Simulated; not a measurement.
# Equilibrium volume of Ru by functional

```
Ru
1.0
     2.70580    0.00000    0.00000
    -1.35290    2.34329    0.00000
     0.00000    0.00000    4.28190
Ru
2
Direct
  0.33333 0.66667 0.25000
  0.66667 0.33333 0.75000
```

Conventional cell: a = 2.706 Å, b = 2.706 Å, c = 4.282 Å, α = 90.00°, β = 90.00°, γ = 120.00°. Around Ru (atom 1) lie 12 Ru at 2.65 to 2.71 Å.

The cell is COD entry 9017842, as deposited and not checked against the literature; nothing was relaxed.

All-electron LAPW, scalar-relativistic.

The runs use a Γ-centred 14×14×8 k mesh, Fermi–Dirac smearing of 0.03 eV, basis error target 0.5 meV/atom, no spin polarisation.

With PBE, a Birch–Murnaghan fit over five volumes gives V0 = 13.76 Å³/atom, B0 = 312.2 GPa and B0′ = 4.83. At the listed cell (13.57 Å³/atom) the functionals give these pressures:

```tsv
functional	P (GPa)
PBE	4.49
LDA	-12.17
PBEsol	-6.27
r²SCAN	-1.95
```

Question: Taking the stiffness at this cell, B = B0 + B0′P = 333.9 GPa, to hold for all functionals, estimate each one's zero-pressure volume for this shape.

Answer: Murnaghan's form from the cell, V0 = V (1 − B0′P/B)^(−1/B0′), gives LDA 13.13, PBEsol 13.33, r²SCAN 13.50 Å³/atom, against 13.76 for PBE; in length, LDA -1.6 %, PBEsol -1.1 %, r²SCAN -0.7 % from PBE. Each functional's own stiffness differs, by 20 to 30 % at times, and the shifts of volume are uncertain by as much.

Timing: 15 timed runs behind this (inputs of 2 atoms) took 24 to 63 s of wall time each (median 44 s), on one thread of Arm Neoverse V1 or Arm Neoverse V2 (where recorded). Launch command of the longest: `dft run input.yaml --threads 1 --pin off --max-ram 2048MiB --backend cpu --events-out ev --progress --plain --runs-dir out`. Some hosts were shared, so the times are rough. The program was a development build.
